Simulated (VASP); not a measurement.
**MnSe: single point with PBE**

MnSe:

```
Mn Se
1.0
     0.00000    2.72000    2.72000
     2.72000    0.00000    2.72000
     2.72000    2.72000    0.00000
Mn Se
1 1
Direct
  0.00000 0.00000 0.00000
  0.50000 0.50000 0.50000
```

```yaml
Program: VASP 6.6.1
Task: single point
Functional: PBE
Potentials_or_basis: VASP PAW PBE potentials, release 64 (Mn_pv, Se)
Cutoff: 520 eV
k_mesh: 7 × 7 × 7
Occupations: fermi-dirac, width 0.02 eV
Spin: collinear spin, typed start
Starting_moments: "[5.0, 0.0] μB"
Fixed_moment: 5 μB
Dipole_correction: no
Further_INCAR_settings: ALGO = Fast; EDIFF = 1e-06; NBANDS = 20
```

* Pressure: 1.7 GPa
* Net moment: 5.00 μB per cell
* Site moments: Mn +4.40; Se +0.17 μB
* Valence electrons inside the program's atomic spheres: Mn 11.29; Se 3.90

It took 29 s on 1 thread of Intel(R) Xeon(R) Platinum 8488C (Sapphire Rapids), on a shared host, peak memory 0.19 GiB.

Caveat: the total moment is fixed, so each spin has its own Fermi level; a cell with one magnetic atom can't hold antiferromagnetic order, which such compounds often take.
